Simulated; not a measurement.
A first try at a charge-density difference against the sublattices of CsAuBr3, space group Pm-3m, using the Python package of the program (0.2.0).

Notebook, run cell by cell (the value of a cell's last expression is shown):

**Cell 1**
```python
import dft as az
import numpy as np

vectors0 = np.array([
    [5.47254, 0.0, 0.0],
    [0.0, 5.47254, 0.0],
    [0.0, 0.0, 5.47254],
])
sites = [
    ('Cs', [0.5, 0.5, 0.5]),
    ('Au', [0.0, 0.0, 0.0]),
    ('Br', [0.0, 0.0, 0.5]),
    ('Br', [0.5, 0.0, 0.0]),
    ('Br', [0.0, 0.5, 0.0]),
]
```

**Cell 2**
```python
def build(cell):
    crystal = az.Crystal(lattice=az.Lattice.of(cell))
    for symbol, position in sites:
        crystal = crystal.atom(symbol, position)
    return crystal
```

**Cell 3**
```python
def solve(crystal):
    return (
        crystal.calculation()
        .functional('lda')
        .occupations('fixed')
        .scf(max_iterations=55)
        .basis(460, grid_basis='typed')
        .kpoints(4, 4, 4)
        .density()
        .run(threads=1)
    )
```

**Cell 4**
```python
whole = solve(build(vectors0))
difference = whole.density().channels[0].density_e_per_ang3.copy()
binding = whole.report['free_energy_ev']
for element in ['Cs', 'Au', 'Br']:
    part = az.Crystal(lattice=az.Lattice.of(vectors0))
    for symbol, position in sites:
        if symbol == element:
            part = part.atom(symbol, position)
    alone = solve(part)
    difference -= alone.density().channels[0].density_e_per_ang3
    binding -= alone.report['free_energy_ev']
    print(f'{element} sublattice: {alone.report["n_electrons"]:g} electrons, {alone.report["n_iterations"]} iterations')
```
Output:
```text
Traceback (most recent call last):
  File "<cell 4>", line 1, in <module>
    whole = solve(build(vectors0))
  File "<cell 3>", line 10, in solve
    .run(threads=1)
     ~~~^^^^^^^^^^^
  ...
dft.RefusalError: inconsistent input (scf.occupations.method, magnetization): a σ = 0 step fill (method: fixed, or a smearing width below the step floor) cannot realise an odd electron count (49) without a locked total moment — the per-k integer fill puts the same N_el/2 bands in each spin channel; set magnetization.spin_polarized: true with magnetization.spin_locking.lock_magnetization: hard and an odd magnetization.initial_magnetization (the unpaired electron then fills one channel), or use a smearing method with a finite width, such as fermi_dirac
```

What is wrong, and how is it mended?

The fault: fixed occupations with an odd electron count and no spin, which leaves one band half filled. The correction:

```diff
--- before
+++ after
@@
         .functional('lda')
-        .occupations('fixed')
+        .occupations('Fermi-Dirac', width=0.05)
         .scf(max_iterations=55)
```

Run as a notebook:

(earlier cells as before)

```python
def solve(crystal):
    return (
        crystal.calculation()
        .functional('lda')
        .occupations('Fermi-Dirac', width=0.05)
        .scf(max_iterations=55)
        .basis(460, grid_basis='typed')
        .kpoints(4, 4, 4)
        .density()
        .run(threads=1)
    )
```

```python
whole = solve(build(vectors0))
difference = whole.density().channels[0].density_e_per_ang3.copy()
binding = whole.report['free_energy_ev']
for element in ['Cs', 'Au', 'Br']:
    part = az.Crystal(lattice=az.Lattice.of(vectors0))
    for symbol, position in sites:
        if symbol == element:
            part = part.atom(symbol, position)
    alone = solve(part)
    difference -= alone.density().channels[0].density_e_per_ang3
    binding -= alone.report['free_energy_ev']
    print(f'{element} sublattice: {alone.report["n_electrons"]:g} electrons, {alone.report["n_iterations"]} iterations')
```

    Cs sublattice: 9 electrons, 6 iterations
    Au sublattice: 19 electrons, 7 iterations
    Br sublattice: 21 electrons, 7 iterations

```python
voxel = abs(np.linalg.det(vectors0)) / difference.size
print(f'energy of the crystal less its unpolarised sublattices: {binding / len(sites):.4f} eV/atom')
print(f'net charge of the difference {difference.sum() * voxel:.5f} e, charge moved {0.5 * np.abs(difference).sum() * voxel:.3f} e')
print(f'extremes {difference.min():.4f} and {difference.max():.4f} e/A^3')
for (symbol, position) in sites:
    index = tuple(int(round(p * n)) % n for p, n in zip(position, difference.shape))
    print(f'  change of the pseudo-density at the grid point nearest {symbol}: {difference[index]:+.4f} e/A^3')
```

    energy of the crystal less its unpolarised sublattices: -2.4650 eV/atom
    net charge of the difference 0.00000 e, charge moved 0.717 e
    extremes -0.2161 and 0.0539 e/A^3
      change of the pseudo-density at the grid point nearest Cs: -0.0088 e/A^3
      change of the pseudo-density at the grid point nearest Au: -0.0570 e/A^3
      change of the pseudo-density at the grid point nearest Br: -0.0181 e/A^3
      change of the pseudo-density at the grid point nearest Br: -0.0181 e/A^3
      change of the pseudo-density at the grid point nearest Br: -0.0181 e/A^3

Notes:
- The cell holds an odd number of electrons and is run without spin, so a magnetic state may lie lower.
- The mesh is modest for a metal, so energies can be off by several to tens of meV an atom and pressures by half a GPa or more; differences at equal mesh fare better.
- Spin-orbit coupling, which matters for elements this heavy, is left out.
- The fields are valence quantities on the plane-wave grid; their values near the nuclei depend on the potentials.
- The structure comes from a database of computed cells and needn't be a stable or known phase.
- Charge moved counts every rearrangement, bonding and polarisation too, and is no transfer between atoms; the bare sublattices are artificial references. Values near the nuclei depend on the potentials.
- Timing: 3.9 s on 1 thread of Intel(R) Xeon(R) 6975P-C (Granite Rapids), with other jobs on the host, peak memory 0.49 GiB.

(Lines on the test bed's own set-up are left out of the output.)
